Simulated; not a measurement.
# Bands of TaF$_{3}$

```
CELL_PARAMETERS angstrom
3.90120 0.00000 0.00000
0.00000 3.90120 0.00000
0.00000 0.00000 3.90120
ATOMIC_POSITIONS crystal
Ta 0.00000 0.00000 0.00000
F 0.50000 0.00000 0.00000
F 0.00000 0.50000 0.00000
F 0.00000 0.00000 0.50000
```

Atom numbers follow the list: Ta1, F2, F3, F4.

The geometry is COD entry 2311073, unchecked; take it as a test cell.

Spin–orbit coupling is left out, though it moves levels of the heavy atoms by tenths of an eV or more.

These are results of DFT, PBE, all-electron LAPW, scalar-relativistic, not measurements.

Numerical set-up: a Γ-centred 7×7×7 k mesh, Fermi–Dirac smearing of 0.03 eV, basis error target 1 meV/atom, no spin polarisation.

Points in fractions of the reciprocal vectors of this cell: Γ (0, 0, 0), X (0, 0.5, 0), M (0.5, 0.5, 0), R (0.5, 0.5, 0.5). The path joins them by straight lines in the order Γ–X–M–Γ–R–X–R–M; legs that retrace an earlier one aren't tabulated. Energies are in eV from the Fermi level.

**Question.** List the levels at X between -5 and 5 eV.

**Answer.** -1.15, 0.36 (×2), 2.23, 2.36, 2.75.

**Question.** List the levels at Γ between -5 and 5 eV.

**Answer.** -1.24 (×3), -0.52, 2.63 (×2).

**Question.** List the levels at M between -5 and 5 eV.

**Answer.** 0.47 (×2), 1.48, 3.32, 4.87.

**Question.** What is the band gap?

**Answer.** none: bands cross the Fermi level, a metal.

Run time: the run behind this (4 atoms in its input) took 93 s of wall time on one thread of Arm Neoverse V1, with a peak memory of 0.52 GiB. The command was `dft run input.yaml --threads 1 --pin off --max-ram 4096MiB --backend cpu --events-out ev --progress --plain --runs-dir out`. The host was shared, and the program was a development build.
